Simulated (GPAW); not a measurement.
# NaTiO2 (P1) in GPAW: single point with PBE

Aim: the single point of NaTiO2 with PBE.

Everything below comes from runs of GPAW 26.7.0. Logs are shortened: lines on timing, memory, paths and dates and some standing lists are left out, and cuts for length are marked. The log counts tension as positive stress, the text compression.

### 1 The cell of the first run

The typed cell holds 4 atoms: a = 5.672 Å, b = 5.672 Å, c = 5.672 Å, α = 30.81°, β = 30.81°, γ = 30.81°.

The cell comes from a database or a generator and needn't be the stable form of this composition.

### 2 Single point, PBE (atoms moved at random, drawn with an rms of 0.05 Å)

run.py reads:

```python
from ase import Atoms
from ase.dft.bandgap import bandgap
from ase.io import write
from ase.units import GPa
from ase.parallel import parprint
from gpaw import GPAW, PW

atoms = Atoms(['Ti', 'Na', 'O', 'O'],
              cell=[[1.50659145, 0.8698309792, 5.3990454898],
                    [-1.50659145, 0.8698309792, 5.3990454898],
                    [0.0, -1.7396619584, 5.3990454898]],
              scaled_positions=[[0.509763, 0.48211, 0.516636],
                                [-0.014916, 0.015506, 0.001729],
                                [0.234205, 0.228978, 0.254419],
                                [0.780379, 0.749088, 0.765558]],
              pbc=True)

calc = GPAW(mode=PW(800),
            xc='PBE',
            kpts={'size': (10, 10, 10), 'gamma': True},
            occupations={'name': 'fermi-dirac', 'width': 0.05},
            nbands=29,
            convergence={'density': 1e-05, 'energy': 1e-05},
            maxiter=150,
            txt='gpaw.txt')
atoms.calc = calc
energy = atoms.get_potential_energy()
forces = atoms.get_forces()
stress = atoms.get_stress()
calc.write('gs.gpw')
write('result.traj', atoms)
parprint(f'Energy: {energy:.6f} eV')
parprint('Forces (eV/A):')
parprint(forces.round(4))
parprint('Stress (GPa):', (stress / GPa).round(3))
parprint('Fermi level:', round(calc.get_fermi_level(), 4), 'eV')
parprint(f'Gap: {bandgap(calc)[0]:.4f} eV, direct: {bandgap(calc, direct=True)[0]:.4f} eV')
```

Potentials or basis: GPAW PAW data sets (gpaw-data 1.2.1), pw.

Command:

```sh
> OMP_NUM_THREADS=1 mpirun -n 4 gpaw python run.py
```

gpaw.txt:

```text
__  _  _
 | _ |_)|_||  |
 |__||  | ||/\| - 26.7.0

Input parameters:
  mode=PW(ecut=800.0),
  convergence={'density': 1e-05, 'energy': 1e-05},
  kpts=MonkhorstPack(size=(10, 10, 10), gamma=True),
  maxiter=150,
  nbands=29,
  occupations=Occupations(name='fermi-dirac', width=0.05),
  xc=XC(name='PBE')

Diagonalizing LCAO Hamiltonian
Converting LCAO to pw mode

       O

       Ti

       O

       Na

Atoms  # Å, Bohr magnetons
|   | symbol |         x |         y |         z |    initial magnetic moments |
|---|--------|-----------|-----------|-----------|-----------------------------|
| 0 |     Ti |  0.041662 | -0.036010 |  8.144509 | ( 0.0000,  0.0000,  0.0000) |
| 1 |     Na | -0.045834 | -0.002495 |  0.012520 | ( 0.0000,  0.0000,  0.0000) |
| 2 |      O |  0.007875 | -0.039712 |  3.874366 | ( 0.0000,  0.0000,  0.0000) |
| 3 |      O |  0.047143 | -0.001434 | 12.390944 | ( 0.0000,  0.0000,  0.0000) |

Unit cell  # Å
| periodic |         x |         y |        z |  lengths |    angles |
|----------|-----------|-----------|----------|----------|-----------|
|      yes |  1.506591 |  0.869831 | 5.399045 | 5.672399 | 30.805261 |
|      yes | -1.506591 |  0.869831 | 5.399045 | 5.672399 | 30.805261 |
|      yes |  0.000000 | -1.739662 | 5.399045 | 5.672399 | 30.805261 |

Number of symmetries: 1
Symmetry operations  # r_c * U_cc + t_c -> r_c
|   | kind |            matrix            |
|---|------|------------------------------|
| 0 |  E   |  1, 0, 0,  0, 1, 0,  0, 0, 1 |

BZ-sampling:
  Number of BZ points: 1000
  Number of IBZ points: 504

  Monkhorst-Pack size: [10, 10, 10]
  Monkhorst-Pack shift: [0.05, 0.05, 0.05]

K-points  # in reciprocal-cell coordinates
|     |                                coordinates |     weight |
|-----|--------------------------------------------|------------|
|   0 | (  0.00000000,   0.00000000,   0.00000000) | 0.00100000 |
|   1 | (  0.00000000,   0.00000000,   0.10000000) | 0.00200000 |
|   2 | (  0.00000000,   0.00000000,   0.20000000) | 0.00200000 |
|   3 | (  0.00000000,   0.00000000,   0.30000000) | 0.00200000 |
|   4 | (  0.00000000,   0.00000000,   0.40000000) | 0.00200000 |
|   5 | (  0.00000000,   0.00000000,   0.50000000) | 0.00100000 |
|   6 | (  0.00000000,   0.10000000,  -0.40000000) | 0.00200000 |
|   7 | (  0.00000000,   0.10000000,  -0.30000000) | 0.00200000 |
|   8 | (  0.00000000,   0.10000000,  -0.20000000) | 0.00200000 |
|   9 | (  0.00000000,   0.10000000,  -0.10000000) | 0.00200000 |
| ... |                                            |            |
| 503 | (  0.50000000,   0.50000000,   0.50000000) | 0.00100000 |

Plane wave coefficients: 2198
Cutoff: 800.0 eV

Spin-components: 1 (collinear spins)
Bands:           29
Projectors:      21
Spin-degeneracy: 2
Datatype:        complex128

Parallelization:
  kpt:    4
  domain: 1
  band:   1

Density:
  Valence electrons: 31.0
  Components: 1
  Grid points: [40 40 40]
  Charge: 0.0  # |e|

Potential:
  Grid points: [40 40 40]

species:
  Ti:
    name:    Titanium
    Z:       22.0
    valence: 12
    core:    10
    charge:  0.0  # [|e|]
    compensation charges:
      type: gauss
      rc: 0.38  # [Å]
      lmax: 2
    cutoffs:
      filter: 2.23  # [Å]
      core: 1.02  # [Å]
    projectors
    | kind |    occ | energy [eV] | rcut [Å] |
    |------|--------|-------------|----------|
    |   3s |  2.000 |     -62.623 |    1.270 |
    |   4s |  2.000 |      -4.466 |    1.270 |
    |   3p |  6.000 |     -38.862 |    1.058 |
    |   4p |  0.000 |      -1.466 |    1.058 |
    |   3d |  2.000 |      -4.258 |    1.058 |
    |    d |        |      22.953 |    1.058 |

    Using partial waves for Ti as LCAO basis

  Na:
    name:    Sodium
    Z:       11.0
    valence: 7
    core:    4
    charge:  0.0  # [|e|]
    compensation charges:
      type: gauss
      rc: 0.37  # [Å]
      lmax: 2
    cutoffs:
      filter: 2.17  # [Å]
      core: 2.59  # [Å]
    projectors
    | kind |    occ | energy [eV] | rcut [Å] |
    |------|--------|-------------|----------|
    |   3s |  1.000 |      -2.744 |    1.201 |
    |   2p |  6.000 |     -28.672 |    1.217 |
    |   3p |  0.000 |      -0.743 |    1.217 |
    |    s |        |      24.468 |    1.201 |
    |    d |        |       0.000 |    1.238 |

    Using partial waves for Na as LCAO basis

  O:
    name:    Oxygen
    Z:       8.0
    valence: 6
    core:    2
    charge:  0.0  # [|e|]
    compensation charges:
      type: gauss
      rc: 0.21  # [Å]
      lmax: 2
    cutoffs:
      filter: 1.17  # [Å]
      core: 0.83  # [Å]
    projectors
    | kind |    occ | energy [eV] | rcut [Å] |
    |------|--------|-------------|----------|
    |   2s |  2.000 |     -23.961 |    0.688 |
    |   2p |  4.000 |      -9.029 |    0.598 |
    |    s |        |       3.251 |    0.688 |
    |    p |        |      18.182 |    0.598 |
    |    d |        |       0.000 |    0.619 |

    Using partial waves for O as LCAO basis

Reference energy: -31724.329382  # eV

eigensolver:
  PPCG
  Converge bands: occupied
  niter=2

density mixing:
  MSR1-Mixer
  Pratt-step length: 0.05
  Maximum mixing coefficient: 0.75
  Old densities: 10
  SVD Regularization: 0.005
  Good broyden scale: 1.0
  Trust region scale: 1.0
  Backstep threshold: 4.0
  History deletion threshold: 6.0
  Fourier metric: weight=20.0, sigma=0.015

occupation numbers:
  Fermi-Dirac:
    width: 0.0500  # eV

poisson solver:
  ecut: 6400.0  # eV

xc functional:
  name: PBE with 2 nearest neighbor stencil

convergence criteria:
[... 6 lines left out ...]
|iter     | |      energy | eigst |  dens |
|---------|-|-------------|-------|-------|
|iter:   1| |  -31.325770 | +0.06 |       |
|iter:   2| |  -30.279839 | -2.17 | -0.94 |
|iter:   3| |  -28.202209 | -1.21 | -1.01 |
|iter:   4| |  -28.143768 | -2.59 | -1.52 |
|iter:   5| |  -28.139281 | -3.06 | -1.73 |
|iter:   6| |  -28.139541 | -3.65 | -2.10 |
|iter:   7| |  -28.139547c| -4.68 | -2.94 |
|iter:   8| |  -28.139531c| -5.46 | -3.19 |
|iter:   9| |  -28.139540c| -6.74 | -3.68 |
|iter:  10| |  -28.139540c| -7.77c| -4.21 |
|iter:  11| |  -28.139540c| -7.86c| -4.97 |
|iter:  12| |  -28.139540c| -8.80c| -5.67c|

Converged in 12 steps
Energy contributions relative to reference atoms: (reference = -31724.329382)

Energy contributions:
  Kinetic:          33.304879
  Coulomb:         -34.624041
  Zero:              0.467048
  External:          0.000000
  Xc:              -27.277780
  Entropy:          -0.019292
  Spinorbit:         0.000000
  ----------------------------
  Free energy:     -28.149186
  Extrapolated:    -28.139540

dipole moment: (3.040256, 1.356742, -4.541092)  # |e|*Ang

Fermi level: 7.927
Eigenvalues  # (at kpt = [0.000, 0.000, 0.000])
| band index |      eig [eV] | occ [0-2] |
|------------|---------------|-----------|
|          0 |       -50.437 |     2.000 |
|        ... |               |           |
|          7 |       -12.542 |     2.000 |
|          8 |       -11.267 |     2.000 |
|          9 |         0.278 |     2.000 |
|         10 |         2.078 |     2.000 |
|         11 |         2.143 |     2.000 |
|         12 |         3.753 |     2.000 |
|         13 |         4.184 |     2.000 |
|         14 |         4.204 |     2.000 |
|         15 |         8.057 |     0.138 |
|         16 |         8.142 |     0.027 |
|         17 |         8.666 |     0.000 |
|         18 |        10.040 |     0.000 |
|         19 |        10.756 |     0.000 |
|         20 |        10.941 |     0.000 |
|         21 |        13.935 |     0.000 |
|         22 |        16.002 |     0.000 |
|        ... |               |           |
|         28 |        24.401 |     0.000 |

No gap
No difference between direct/indirect transitions

Forces  # eV/Ang
|        x |        y |        z |
|----------|----------|----------|
| -0.14290 |  0.11363 | -0.42393 |  # Ti   0
|  0.20641 | -0.07293 |  0.20322 |  # Na   1
|  0.10547 |  0.10671 |  0.08238 |  # O    2
| -0.16899 | -0.14740 |  0.13835 |  # O    3

Stress tensor  # eV/Ang^3
|         x |         y |         z |
|-----------|-----------|-----------|
|  0.000172 | -0.002141 | -0.004607 |
| -0.002141 |  0.003066 | -0.004215 |
| -0.004607 | -0.004215 | -0.034757 |

# Writing to gs.gpw (mode='')
```

Wall time 6.3 min (4 MPI ranks of Arm Neoverse V2, shared host); peak memory 0.49 GiB.

Results:

```yaml
Free_energy: -28.1492 eV
Pressure: 1.7 GPa
Largest_force: 0.462 eV/Å
Band_gap_on_the_k_mesh: none (metal or under the smearing width)
```

Forces on the atoms (eV/Å):
```
Ti  -0.143  0.114 -0.424
Na   0.206 -0.073  0.203
O    0.105  0.107  0.082
O   -0.169 -0.147  0.138
```

Stress tensor (GPa, compression positive):
```
-0.03  0.34  0.74
 0.34 -0.49  0.68
 0.74  0.68  5.57
```

Caveat: an odd number of electrons without spin polarisation forces a metal; a magnetic or distorted state may lie lower; semilocal functionals often make such compounds metallic where correlation or magnetic order opens a gap, which also shifts bond lengths; the program warned that so skewed a cell can give wrong results.
